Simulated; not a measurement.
Runs of the program on MoSe2. Symmetry: P6_3/mmc, No. 194, hexagonal system. The conventional cell has a = 3.288 Å, b = 3.288 Å, c = 12.900 Å, α = 90.00°, β = 90.00°, γ = 120.00°. Mo (site symmetry -6m2) has 6 Se at 2.49 Å as nearest neighbours. Around Se (site symmetry 3m) lie 3 Mo at 2.49 Å.

```tsv
task	level	spin	cell	k mesh	cutoff (eV)	points for each segment of the path	gap on the mesh (eV)	pressure (GPa)	relaxed volume (Å³/atom)	largest force (eV/Å)
relaxation of cell and atoms	PBEsol	off	relaxed	9 × 9 × 2	420	-	(b)	0.0	20.22	-
band structure	PBEsol	off	as given	9 × 9 × 2	420	14	0.88	3.2	-	0.80
band structure	r2SCAN	SOC, no magnetisation	as given	7 × 7 × 2	500	14	1.13	6.7	-	(a)
relaxation of cell and atoms	RPBE+D4	off	relaxed	9 × 9 × 2	420	-	0.78	0.0	19.17	-
relaxation of cell and atoms	BLYP+D3(BJ)	off	relaxed	9 × 9 × 2	420	-	0.75	0.0	19.75	-
relaxation of cell and atoms	PBEsol+D4	off	relaxed	9 × 9 × 2	420	-	0.78	0.0	19.11	-
relaxation of cell and atoms	BLYP+D4	off	relaxed	9 × 9 × 2	420	-	0.81	0.0	(c)	-
relaxation of cell and atoms	PBEsol+D3(BJ)	off	relaxed	9 × 9 × 2	420	-	0.67	0.0	18.57	-
band structure	LDA	SOC, no magnetisation	as given	7 × 7 × 2	420	14	0.97	0.6	-	0.58
relaxation of cell and atoms	RPBE+D3(BJ)	off	relaxed	9 × 9 × 2	420	-	-	0.0	15.80	-
```

Alike in all rows: potentials or basis built-in PAW; smearing fermi-dirac 0.05 eV.

Question: Fill in the values left out.

Answer: (a) 0.89; (b) 0.99; (c) 20.37.

Caveats: the PAW data sets come from PBE, with cores solved anew for the run's functional, which leaves a small shift of forces and pressure; the plane-wave basis is chosen anew once the cell has moved, so the energies of steps on either side of that aren't comparable (some runs); odd divisions of the mesh miss points on the zone boundary, where band edges often lie, so the gap on the mesh can be too wide (some runs); the k mesh misses the band edges, so the gap on the mesh is wider than the one along the path (some runs); the cell's inner coordinates are idealised or old, which leaves forces on the atoms (some runs); this functional lacks dispersion, which binds the layers, so the pressure and a relaxed spacing across them are unreliable (some runs); the volume moved by over 15 % (some runs).

A k mesh can miss the band edges, and rows without SOC leave out spin-orbit coupling on Mo, Se.

Runs at the PBE level aren't shown here.

Cost: 10 timed runs behind this (inputs of 6 atoms) took 30 s to 11 min of wall time each (median 79 s), on 2 threads of Intel Xeon at 2.5 GHz (Skylake/Cascade Lake). For example: PBEsol band structure, 30 s; BLYP+D3(BJ) cell relaxation, 51 s; RPBE+D4 cell relaxation, 79 s; PBEsol+D3(BJ) cell relaxation, 80 s; RPBE+D3(BJ) cell relaxation, 90 s; r2SCAN band structure with spin-orbit coupling, 11 min. Launch command: `dft run input.yaml --threads 2 --pin off --max-ram 5632MiB --backend cpu --events-out ev --progress --plain --runs-dir out`. Each time covers all that its run computed. The hosts were shared, so the times are rough. The program was a development build.
